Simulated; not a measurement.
Level of theory: DFT PBEsol, scalar-relativistic, plane waves, PAW. Settings: cutoff 420 eV, Γ-centred meshes no coarser than 0.19 Å⁻¹ for metals and 0.3 Å⁻¹ for insulators (2π included), Gaussian smearing.

All energies are static (0 K, no zero-point motion). The comparison covers the computed candidates alone. For metals, differences of a few meV/atom aren't resolved. No run is spin-polarised.

17 distinct structures were compared, and only named types are asked about.

(1) Which is lower for Zn, the hcp or the simple hexagonal structure, and by how much?

(2) Which is lower for Zn, the fcc or the hcp structure, and by how much?

(3) Which is lower for Zn, the beta-tungsten (A15) or the omega structure, and by how much?

## Answers

(1) The hcp structure, by 149 meV/atom. It takes 14.3 Å³/atom against 16.2.

(2) The hcp structure, by 28 meV/atom. It takes 14.3 Å³/atom against 14.1.

(3) The beta-tungsten (A15) structure, by 73 meV/atom. It takes 14.3 Å³/atom against 14.5.

Time and hardware: 24 of the runs behind this (PBEsol cell relaxation) took 6.1 s to 23 min of wall time each (median 94 s), on 1 to 2 threads of Intel Xeon 6975P-C (Granite Rapids), where recorded. Some hosts were shared, so the times are rough. The program was a development build.
